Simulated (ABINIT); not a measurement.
AlAs:

```
As Al
1.0
     0.00000    2.83040    2.83040
     2.83040    0.00000    2.83040
     2.83040    2.83040    0.00000
As Al
1 1
Direct
  0.75000 0.75000 0.75000
  0.00000 0.00000 0.00000
```

Base run:

- Program: ABINIT 10.8.3 (patched build)
- Functional: PBE
- Potentials or basis: PseudoDojo NC SR PBE v0.4.1 standard
- Cutoff: 1034 eV
- k mesh: 6 × 6 × 6
- Occupations: fermi-dirac, width 0.05 eV
- Spin: no spin polarisation

Its results: band gap on the k mesh 1.44 eV, indirect (least direct gap 2.04 eV).

Problem. The run is repeated on the same cell with these changes: functional from PBE to PBEsol; potentials or basis from PseudoDojo NC SR PBE v0.4.1 standard to PseudoDojo NC SR PBEsol v0.4.1 standard. What comes out?

Solution. Band gap on the k mesh 1.32 eV, indirect (least direct gap 1.95 eV).

A k mesh can miss the band edges.

Timing: of two timed runs behind this (inputs of 2 atoms), the shorter took 19 s of wall time and the longer 34 s, on one thread of Intel Xeon 6975P-C (Granite Rapids) or Intel Xeon at 2.7 GHz. The hosts were shared, so the times are rough.
